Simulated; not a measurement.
# CoSi2: the effect of functional

CoSi2:

```
CELL_PARAMETERS angstrom
0.00000 2.67800 2.67800
2.67800 0.00000 2.67800
2.67800 2.67800 0.00000
ATOMIC_POSITIONS crystal
Co 0.00000 0.00000 0.00000
Si 0.75000 0.75000 0.75000
Si 0.25000 0.25000 0.25000
```

Alike in all runs:

| Property | Result |
| --- | --- |
| Program | unnamed code |
| Task | equation of state |
| Potentials or basis | all-electron LAPW, scalar-relativistic |
| Basis error allowed | 0.002 eV/atom |
| k mesh | 9 × 9 × 9 |
| Occupations | fermi-dirac, width 0.05 eV |
| Spin | collinear spin, ferromagnetic start |
| Starting moments | [2.0, 0.0, 0.0] μB |

| functional | V0 of scaled cells (Å³/atom) | B0 (GPa) |
| --- | --- | --- |
| LDA | 12.23 | 203 |
| PBEsol | 12.50 | 194 |
| r2SCAN | ? | ? |

What does the run with functional r2SCAN give?

V0 of scaled cells 12.52 Å³/atom; B0 196 GPa.

Caveats: the starting moments weren't kept.

Runs at the PBE level aren't shown here.

Timing: 3 timed runs behind this (inputs of 3 atoms) took 63 s to 2.1 min of wall time each, on 4 threads of AMD EPYC 7R43 (Zen 3) or Arm Neoverse V1. The hosts were shared, so the times are rough. The program was a development build.
